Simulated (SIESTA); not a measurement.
Crystal: CuO (Tenorite).

```
Cu O
1.0
     2.34185   -1.71130    0.00000
     2.34185    1.71130    0.00000
    -0.85003    0.00000    5.05787
Cu O
2 2
Direct
  0.50000 0.00000 0.50000
  0.00000 0.50000 0.00000
  0.41840 0.58160 0.75000
  0.58160 0.41840 0.25000
```

Base run:

```yaml
Program: SIESTA 5.4.2
Functional: PBE
Potentials_or_basis: PseudoDojo 0.4 standard (PBE files)
Basis: DZ (energy shift 0.003 Ry; two zetas on semicore shells)
Grid_cutoff: 800 Ry
Energy_shift: 0.003 Ry
k_mesh: 10 × 10 × 5
Occupations: fermi-dirac, width 0.05 eV
Spin: no spin polarisation
```

Its results: band gap on the k mesh none (metal or under the smearing width); pressure 5.4 GPa; largest force 0.010 eV/Å.

**Question.** The run is repeated on the same cell with these changes: basis from DZ (energy shift 0.003 Ry; two zetas on semicore shells) to DZDP (energy shift 0.003 Ry; two zetas on semicore shells). What comes out?

**Answer.** Band gap on the k mesh none (metal or under the smearing width); pressure 7.0 GPa; largest force 0.087 eV/Å.

Caveats: short orbitals over semicore shells can move pressures by several GPa; the basis of atomic orbitals isn't converged, which shifts pressures, moduli and gaps; the run has no spin polarisation; semilocal functionals often make such compounds metallic where correlation or magnetic order opens a gap, which also shifts bond lengths; the basis has no polarisation orbitals (some runs).

Of two timed runs behind this (PBE single point; inputs of 4 atoms), the shorter took 22 s of wall time and the longer 75 s, on one thread of Intel Xeon 6975P-C (Granite Rapids). Launch command: `siesta < CuO.fdf > CuO.out 2>&1`. The hosts were shared with other jobs, which can slow a run.
